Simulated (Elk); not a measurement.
## HfO2 in Elk: the effect of functional

Crystal: HfO2.

```
CELL_PARAMETERS angstrom
0.00000 2.55750 2.55750
2.55750 0.00000 2.55750
2.55750 2.55750 0.00000
ATOMIC_POSITIONS crystal
Hf 0.00000 0.00000 0.00000
O 0.75000 0.75000 0.75000
O 0.25000 0.25000 0.25000
```

Measurements of this composition are mostly on another form, of space group No. 14.

Alike in all runs:

* Program: Elk 11.2.3 (patched build)
* Task: band structure
* Potentials or basis: APW+lo
* rgkmax: 8
* k mesh: 9 × 9 × 9
* Occupations: fermi-dirac, width 0.05 eV
* Spin: no spin polarisation

One run gave: gap on the mesh 3.71 eV. Which functional did it use?
A. LDA
B. PBEsol
C. PBE

B.

| functional | gap on the mesh (eV) |
| --- | --- |
| PBE | 3.84 |
| LDA | 3.61 |
| PBEsol | 3.71 |

Caveats: spin-orbit coupling is left out, which moves the levels of the heavy elements; the mesh misses the band edges, which the band path finds closer together.

Not every run made on this cell is shown here.

Wall time of the runs with 3 atoms in the input: LDA band structure, 25 s; PBEsol band structure, 27 s; PBE band structure, 30 s. They ran on 4 threads of AMD EPYC 7R43 (Zen 3). Launch command: `OMP_NUM_THREADS=4 elk`. This isn't a like-for-like benchmark. The hosts were shared, so the times are rough.
